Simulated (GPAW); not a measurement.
Runs of GPAW 26.7.0 on CdI2. It takes space group P-3m1 (No. 164, trigonal). The conventional cell has a = 4.244 Å, b = 4.244 Å, c = 6.859 Å, α = 90.00°, β = 90.00°, γ = 120.00°. I (site symmetry 3m) has 3 Cd at 2.99 Å as nearest neighbours. Cd (site symmetry -3m) is surrounded by 6 I at 2.99 Å. 

```csv
task,level,potentials or basis,k mesh,band path,band points,gap on the mesh (eV),pressure (GPa),V0 of scaled cells (Å³/atom),B0 (GPa),largest force (eV/Å)
band structure,PBEsol,"PAW data sets generated in the run's folder for this functional, pw",6 × 6 × 3,"GMKGALHA,LM,KH",100,2.36,-0.4,-,-,(b)
equation of state,PBEsol,"PAW data sets generated in the run's folder for this functional, pw",6 × 6 × 3,-,-,-,-,(a),35,-
equation of state,LDA,"the program's PAW data sets (release 1.2.1) made for this functional, pw",6 × 6 × 3,-,-,-,-,(c),41,-
band structure,LDA,"the program's PAW data sets (release 1.2.1) made for this functional, pw",6 × 6 × 3,"GMKGALHA,LM,KH",100,2.25,-1.8,-,-,0.23
```

Alike in all rows: no spin polarisation; cell as given; cutoff (eV) 600; smearing fermi-dirac 0.05 eV.

Question: Estimate the missing entries.

Answer: (a) 35.26; (b) 0.10; (c) 33.89.

Caveats: spin-orbit coupling is left out, which moves the levels of the heavy elements (some runs); this functional lacks dispersion, which binds the layers, so the pressure and a relaxed spacing across them are unreliable (some runs); the cell was scaled at fixed shape and fractional positions, which overstates the stiffness of a crystal with free parameters, most of all of layers and chains (some runs).

A k mesh can miss the band edges, and the runs leave out spin-orbit coupling on Cd, I.

Wall time of the runs with 3 atoms in the input: PBEsol equation of state, 78 s; LDA equation of state, 2.3 min; LDA band structure, 2.3 min; PBEsol band structure, 2.4 min. They ran on one thread of AMD EPYC 9R45 (Zen 5) or Arm Neoverse V2. This isn't a like-for-like benchmark. The hosts were shared, so the times are rough.
